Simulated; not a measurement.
Predict the output of the script below (unnamed code through its Python package).

`feh2o2_edit.py`
```python
# -*- coding: utf-8 -*-
'''Keys set on an Input object, for FeH2O2.'''

import warnings

import dft as az

warnings.simplefilter('ignore', az.DeckWarning)

system = (
    az.Lattice.of((3.243343, 0.0, 0.0), (-1.621672, 2.808818, 0.0), (0.0, 0.0, 4.485604))
    .atom('Fe', (0.0, 0.0, 0.0))
    .atom('H', (1 / 3, 2 / 3, 0.556857))
    .atom('H', (2 / 3, 1 / 3, 0.443143))
    .atom('O', (1 / 3, 2 / 3, 0.772317))
    .atom('O', (2 / 3, 1 / 3, 0.227683))
    .moments(Fe=3.5)
)

calculation = (
    system.calculation()
    .occupations('Fermi-Dirac', width=0.1)
    .functional('lda')
    .kpoints(8, 8, 5)
    .pseudopotentials('paw')
    .spin('collinear')
    .band_table()
)
typed = calculation.input()
rows = []
for value in [4, 6, 9]:
    edited = typed.set(az.key.basis.ecutrho_ratio, value)
    rep = az.Session.from_dict(edited).plan().execute().report
    rows.append((value, rep['free_energy_ev'], rep['n_iterations'], len(rep['eigenvalues_ev'][0]) if 'eigenvalues_ev' in rep else 0))
print(' density ratio            F eV      iterations    bands listed')
for row in rows:
    print(f'{str(row[0]):>14s}  {row[1]:14.5f}  {row[2]:14d}  {row[3]:14d}')
```

Running `python feh2o2_edit.py` prints:
```text
 density ratio            F eV      iterations    bands listed
             4     -5560.94963              13              22
             6     -5560.94960              13              22
             9     -5560.94960              13              22
```

Reading the output:
- Absolute energies stand on the zero of these potentials, so only differences at equal settings mean something. A total without «per atom» is that of the whole cell that was run.
- The magnetic order follows from the starting moments and needn't be the lowest.
- For a metal this k-point mesh is coarse: on a finer one energies can move by several to tens of meV an atom and pressures by half a GPa or more, differences at one mesh by less.
- With one magnetic atom the cell can hold only ferromagnetic order.
- Without a Hubbard U or exact exchange, semilocal functionals often make such 3d compounds metallic or too weakly gapped.
- The structure comes from a database of computed cells and needn't be a stable or known phase.
- Hardware and time: 22 s on 1 thread of Arm Neoverse V1, with other jobs on the host, peak memory 0.44 GiB.
